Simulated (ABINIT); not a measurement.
A run of ABINIT 10.8.3 (patched build) is set up as follows.

The input run.abi:

```
# Datasets: ground state, then fixed potential
ndtset 2

# Pseudopotentials
pp_dirpath "./"
pseudos "Bi.GGA_PBE-JTH.xml, La.GGA_PBE-JTH.xml"

# Structure
acell 3*1.0 Angstrom
rprim
     0.0000000000     3.2825000000     3.2825000000
     3.2825000000     0.0000000000     3.2825000000
     3.2825000000     3.2825000000     0.0000000000
ntypat 2
znucl 83 57
natom 2
typat 1 2
xred
     0.5000000000     0.5000000000     0.5000000000
     0.0000000000     0.0000000000     0.0000000000

# Plane-wave basis
ecut 680.284656 eV
pawecutdg 47.0

# Exchange and correlation
ixc -116133

# Bands and occupations
occopt 3
tsmear 0.05 eV

# SCF cycle
nstep 100

# Output
iomode 3
prtwf 0
prteig 0
prtebands 0
enunit 1
prtden1 1

# Dataset 1
kptopt1 1
ngkpt1 7 7 7
nshiftk1 1
shiftk1 0.0 0.0 0.0
nband1 20
tolvrs1 1.0e-9

# Dataset 2: bands along G-X-W-K-G-L-U-W-L-K
iscf2 -2
getden2 1
nband2 24
nbdbuf2 2
tolwfr2 1.0e-12
kptopt2 -9
ndivsm2 5
prteig2 1
prtvol2 -3
kptbounds2
     0.0000000000     0.0000000000     0.0000000000
     0.5000000000     0.0000000000     0.5000000000
     0.5000000000     0.2500000000     0.7500000000
     0.3750000000     0.3750000000     0.7500000000
     0.0000000000     0.0000000000     0.0000000000
     0.5000000000     0.5000000000     0.5000000000
     0.6250000000     0.2500000000     0.6250000000
     0.5000000000     0.2500000000     0.7500000000
     0.5000000000     0.5000000000     0.5000000000
     0.3750000000     0.3750000000     0.7500000000
```

Potentials or basis: JTH PAW PBE v2.0.

Command:

```sh
$ abinit run.abi > log 2>&1
```

Problem. Estimate the band gap on the k mesh.

Solution. None (metal or under the smearing width).

Problem. Predict the pressure.

Solution. -0.3 GPa.

Levels at the corners of the path, in eV from the Fermi level:
```tsv
point	band 10	band 11	band 12	band 13	band 14	band 15	band 16	band 17
Γ	-10.46	0.32	0.32	0.32	1.26	1.26	1.26	1.88
X	-10.03	-1.57	-0.23	-0.22	-0.22	2.05	2.09	2.13
W	-9.79	-1.75	-1.42	-1.42	1.69	1.69	2.10	2.10
K	-9.80	-1.87	-1.53	-0.96	1.02	2.01	2.03	2.12
Γ	-10.46	0.32	0.32	0.32	1.26	1.26	1.26	1.88
L	-9.39	-3.28	-1.61	-1.61	1.79	2.02	2.02	2.20
U	-9.80	-1.87	-1.53	-0.96	1.02	2.01	2.03	2.12
W	-9.79	-1.75	-1.42	-1.42	1.69	1.69	2.10	2.10
L	-9.39	-3.28	-1.61	-1.61	1.79	2.02	2.02	2.20
K	-9.80	-1.87	-1.53	-0.96	1.02	2.01	2.03	2.12
```

Caveat: the PAW data sets were made with another functional, which shifts forces and pressure a little; spin-orbit coupling is left out, which moves the levels of the heavy elements.

Time and hardware: the PBEsol band structure behind this (2 atoms in its input) needed 4.5 min (wall time) on one thread of Arm Neoverse V2. The host was shared, so the time is rough.
